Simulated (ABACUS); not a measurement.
Set up this calculation in ABACUS 3.10.1, as the native input.

| Property | Result |
| --- | --- |
| Task | single point |
| Functional | PBE |
| Potentials or basis | PseudoDojo NC SR 0.4.1 PBE standard |
| Cutoff | 1361 eV |
| Density cutoff | 5442 eV |
| Basis | DZP LCAO (the cutoffs set its grid) |
| k mesh | 10 × 10 × 10 |
| Occupations | fermi-dirac, width 0.05 eV |
| Spin | no spin polarisation |
| Orbital files | Si Si_confined-atom_7au_2s2p1d.orb, C C_confined-atom_6au_2s2p1d.orb |
| Radial cutoff of the potentials (pseudo_rcut) | 10 bohr |
| SCF threshold on the density | 1e-07 |
| Max SCF steps | 100 |
| Eigensolver | genelpa |
| Mixing | broyden |
| Mixing share | 0.7 |
| Symmetry key | 1 |
| Bands | 8 |

Crystal: SiC (Moissanite 3C).

```xyz
2
Lattice="0.0000 2.1790 2.1790 2.1790 0.0000 2.1790 2.1790 2.1790 0.0000" Properties=species:S:1:pos:R:3 pbc="T T T"
Si    0.0000    0.0000    0.0000
C     3.2685    3.2685    3.2685
```

One way to write it, as run:

INPUT

```
INPUT_PARAMETERS
suffix              SiC
calculation         scf
basis_type          lcao
pseudo_dir          ./
orbital_dir         ./
symmetry            1
dft_functional      pbe
ecutwfc             100
pseudo_rcut         10
nspin               1
nbands              8
ks_solver           genelpa
smearing_method     fd
smearing_sigma      0.00367493
scf_thr             1e-07
scf_nmax            100
mixing_type         broyden
mixing_beta         0.7
cal_force           1
cal_stress          1
out_mul             1
```

STRU

```
ATOMIC_SPECIES
Si 28.0850 Si.upf
C 12.0110 C.upf

NUMERICAL_ORBITAL
Si_confined-atom_7au_2s2p1d.orb
C_confined-atom_6au_2s2p1d.orb

LATTICE_CONSTANT
1.8897261246

LATTICE_VECTORS
0.0000000000 2.1790000000 2.1790000000
2.1790000000 0.0000000000 2.1790000000
2.1790000000 2.1790000000 0.0000000000

ATOMIC_POSITIONS
Direct

Si
0.0
1
0.0000000000 0.0000000000 0.0000000000 1 1 1

C
0.0
1
0.7500000000 0.7500000000 0.7500000000 1 1 1
```

KPT

```
K_POINTS
0
Gamma
10 10 10 0 0 0
```

Potentials or basis: PseudoDojo NC SR 0.4.1 PBE standard, DZP LCAO (the cutoffs set its grid).

Launch:

```bash
$ OMP_NUM_THREADS=1 mpirun -np 4 abacus > log
```

Results of the run:

* Pressure: 7.2 GPa
* Band gap on the k mesh: 1.37 eV, indirect (least direct gap 4.58 eV)
* Mulliken charges: Si +0.27; C -0.27 e

Caveat: the atomic orbitals were generated for these runs and aren't a published set; Mulliken charges move with the basis; the basis of atomic orbitals isn't converged, which shifts pressures, moduli and gaps.

It took 3.5 s on 4 MPI ranks on AMD EPYC 7B13 (Zen 3), on a shared host, peak memory 0.36 GiB a rank.
